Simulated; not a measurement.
HfS₃ under pressure

Method: DFT r2SCAN, scalar-relativistic, plane waves, PAW. Run with 500 eV cutoff, 6×8×4 k-mesh, Gaussian smearing of 0.02 eV, no spin polarisation.

The relaxed crystal:

```
Hf S
1.0
     5.14253    0.00000    0.00337
     0.00000    3.60870    0.00000
    -1.20192    0.00000    9.14743
Hf S
2 6
Direct
  0.28504 0.75000 0.65079
  0.71496 0.25000 0.34921
  0.87704 0.75000 0.17922
  0.12296 0.25000 0.82078
  0.23796 0.25000 0.44837
  0.76204 0.75000 0.55163
  0.52686 0.25000 0.82055
  0.47314 0.75000 0.17945
```

Cell and atoms are relaxed at each pressure within the symmetry of the start, at zero temperature, so transitions that lower the symmetry aren't seen. The k-mesh given is that at zero pressure and may differ at others. a, b and c are the lengths of the cell vectors above. Gaps are generalised Kohn–Sham gaps over the whole zone.

Spin-orbit coupling is left out, which matters for the bands and energies of heavy elements.

| P (GPa) | V (Å³/atom) | V/V0 | a (Å) | b (Å) | c (Å) |
| --- | --- | --- | --- | --- | --- |
| 0 | 21.22 | 1.000 | 5.143 | 3.609 | 9.226 |
| 1 | 20.54 | 0.968 | 5.109 | 3.597 | 9.016 |
| 4 | 19.39 | 0.914 | 5.029 | 3.566 | 8.720 |
| 12 | 17.68 | 0.833 | 4.879 | 3.496 | 8.360 |
| 25 | 16.03 | 0.755 | 4.712 | 3.404 | 8.062 |

Question: What bulk modulus and pressure derivative fit these points?

Answer: A third-order Birch–Murnaghan fit gives B0 = 33 GPa and B0' = 7.4.

Question: Which cell vector or vectors give way most up to 25 GPa?

Answer: c: the changes are a -8.4 %, b -5.7 %, c -12.6 %.

Question: What does pressure do to the gap?

Answer: The gaps are 1.48 eV at 0 GPa, 1.45 eV at 1 GPa, 1.35 eV at 4 GPa, 0.88 eV at 12 GPa, 0.28 eV at 25 GPa.

Time and hardware: 9 of the runs behind this (inputs of 8 atoms) took 76 s to 3.7 min of wall time each (median 2.8 min), on 2 threads of Arm Neoverse V2 or virtual AMD Turin (Zen 5). Of these: r2SCAN cell relaxation, 2.8 min. Launch command: `dft run input.yaml --threads 2 --pin off --max-ram 5120MiB --backend cpu --events-out ev --progress --plain --runs-dir out`. The hosts were shared, so the times are rough. The program was a development build.
